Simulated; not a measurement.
Structure: a 12-atom cell of RuSe2 (Pa-3) from a materials database, at its r2SCAN minimum. The symmetry is Pa-3 (No. 205, cubic); a = 5.971 Å in the conventional setting, 17.74 Å³ an atom. Ru is surrounded by 6 Se at 2.49 Å; Se is surrounded by 1 Se at 2.48 Å and 3 Ru at 2.49 Å.

```xyz
12
Lattice="5.9708 0.0000 0.0000 0.0000 5.9708 0.0000 0.0000 0.0000 5.9708" Properties=species:S:1:pos:R:3 pbc="T T T"
Ru    0.0000    2.9854    2.9854
Ru    2.9854    2.9854    0.0000
Ru    2.9854    0.0000    2.9854
Ru    0.0000    0.0000    0.0000
Se    2.2704    0.7150    5.2558
Se    0.7150    5.2558    2.2704
Se    5.2558    2.2704    0.7150
Se    3.7004    3.7004    3.7004
Se    2.2704    2.2704    2.2704
Se    0.7150    3.7004    5.2558
Se    5.2558    0.7150    3.7004
Se    3.7004    5.2558    0.7150
```

3 runs of a PAW code on this cell differ in the functional (and in the settings that go with it). Levels are in eV from each run's valence top; v1 is the last filled band, c1 the first empty one.

Run A, mean stress 0.0 GPa (compression positive):
```
point     v5     v3     v1    c1    c2    c3
    Γ  -0.70  -0.31  -0.31  0.50  2.08  2.08
    M  -0.52  -0.16  -0.16  2.20  2.20  2.20
    R  -1.38  -0.72  -0.72  1.87  1.87  1.87
    X  -0.51  -0.21  -0.03  1.97  1.97  2.01
```

Run B, mean stress -6.9 GPa (compression positive):
```
point     v5     v3     v1    c1    c2    c3
    Γ  -0.68  -0.41  -0.35  0.30  1.77  1.77
    M  -0.52  -0.16  -0.16  1.91  1.91  1.91
    R  -1.40  -0.70  -0.70  1.48  1.48  1.48
    X  -0.50  -0.22  -0.03  1.65  1.65  1.80
```

Run C, mean stress +2.0 GPa (compression positive):
```
point     v5     v3     v1    c1    c2    c3
    Γ  -0.67  -0.38  -0.35  0.35  1.83  1.83
    M  -0.51  -0.16  -0.16  1.97  1.97  1.97
    R  -1.38  -0.70  -0.70  1.56  1.56  1.56
    X  -0.49  -0.21  -0.03  1.71  1.71  1.84
```

Task: Match the runs to LDA, PBE, r2SCAN.

Result: A is r2SCAN, B is LDA, C is PBE. In order of the gap: LDA 0.30, PBE 0.35, r2SCAN 0.50 eV. The stress vanishes for r2SCAN, which relaxed the cell.

(Simulation; spin polarisation is off.)

Spin-orbit coupling is left out.

Wall time of the runs with 12 atoms in the input: LDA single point, 9.8 s; r2SCAN single point, 23 s; PBE band structure, 28 s; PBE relaxation, 32 s; r2SCAN relaxation, 62 s. They ran on 4 threads of Arm Neoverse N1. Launch command: `dft run input.yaml --threads 4 --pin off --max-ram 7372MiB --backend cpu --events-out ev --progress --plain --runs-dir out`. This isn't a like-for-like benchmark. The hosts were shared, so the times are rough. The program was a development build.
